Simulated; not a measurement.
Compressing RhPb: a fit and a missing row

RhPb, P6/mmm, a = 5.663 Å, c = 4.443 Å. The structure is a COD entry; whether it is the stable form wasn't checked. The program: PBEsol, PAW, 420 eV, Γ-centred 6×6×8 mesh on 6 atoms, Gaussian smearing 0.10 eV; no spin polarisation. Shape and atoms are relaxed at each volume; pressure is positive in compression.

```
V (Å³/atom) P (GPa)
     18.095        ?
     18.712    15.62
     19.329     9.41
     19.946     4.26
     20.563     0.00
     21.180    -3.53
     21.797    -6.46
     22.619    -9.56
```

Task: Take V0 = 20.563 Å³/atom, fit the third-order Birch–Murnaghan form to the other rows, and predict the missing pressure.

Result: With the Eulerian strain f = ½[(V0/V)^(2/3) − 1] and y = P/[3f(1 + 2f)^(5/2)], the form is the line y = B0 + 1.5 B0 (B0′ − 4) f. Rows (f, y): 0.03245, 137.1; 0.02106, 134.3; 0.01026, 131.5; -0.00976, 126.7; -0.01905, 124.6; -0.03078, 121.4. Means f = 0.0006967, y = 129.27; Σ(Δf)² = 0.003004, ΣΔfΔy = 0.7392; the slope is their ratio. y = 129.1 + 246.0 f GPa, so B0 = 129.1 GPa and B0′ = 4 + 2 × (246.0)/(3 × 129.1) = 5.27. At V = 18.095, f = 0.04449, y = 140.04 and P = 23.13 GPa. The run gave 23.12 GPa, so the fit is 0.01 GPa too high, within twice the rms miss on the fitted rows (0.007 GPa).

Spin–orbit coupling is left out, which can shift energies with elements as heavy as these.

Wall-clock times with 6 atoms in the input, where recorded: PBEsol fixed-volume relaxation (7 runs), 13 to 26 s each; PBEsol cell relaxation, 34 s. They ran on 2 threads of Arm Neoverse V2. Launch command: `dft run input.yaml --threads 2 --pin off --max-ram 5120MiB --backend cpu --events-out ev --progress --plain --runs-dir out`. This isn't a like-for-like benchmark. The hosts were shared, so the times are rough. The program was a development build.
